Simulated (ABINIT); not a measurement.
Input of an ABINIT 10.8.3 (patched build) run:

File run.abi:

```
# Pseudopotentials
pp_dirpath "./"
pseudos "Sn.GGA_PBE-JTH.xml, Se.GGA_PBE-JTH.xml, S.GGA_PBE-JTH.xml"

# Structure
acell 3*1.0 Angstrom
rprim
     3.7602027100     0.0000000000     0.0000000000
    -1.8801013550     3.2564310702     0.0000000000
     0.0000000000     0.0000000000     6.3640250100
ntypat 3
znucl 50 34 16
natom 3
typat 1 2 3
xred
     0.3333333333     0.6666666667     0.0076460600
     0.0000000000     0.0000000000     0.7577104000
     0.6666666667     0.3333333333     0.2346445400

# Plane-wave basis
ecut 26.0
pawecutdg 48.0

# k points
kptopt 1
ngkpt 6 6 3
nshiftk 1
shiftk 0.0 0.0 0.0

# Exchange and correlation
ixc -497498
usekden 1
pawxcdev 0

# Bands and occupations
nband 17
occopt 3
tsmear 0.05 eV

# SCF cycle
nstep 100
tolvrs 1.0e-7

# Output
iomode 3
prtwf 0
prtden 0
prteig 0
prtebands 0
prtvol 2
```

Potentials or basis: JTH PAW PBE v2.0.

The run is started by

```sh
$ abinit run.abi > log 2>&1
```

(1) What does it give for the largest force?

(2) Predict the band gap on the k mesh.

(3) Estimate the pressure.

Answers

(1) 0.028 eV/Å.

(2) 1.28 eV, indirect (least direct gap 1.75 eV).

(3) -0.1 GPa.

Caveat: the PAW data sets were made with another functional, which shifts forces and pressure a little; spin-orbit coupling is left out, which moves the levels of the heavy elements; an odd mesh through Γ misses points on the zone boundary, where band edges often lie.

Time and hardware: the r2SCAN single point behind this (3 atoms in its input) took 1.7 min of wall time on one thread of Arm Neoverse V2. The host was shared with other jobs, which can slow a run.
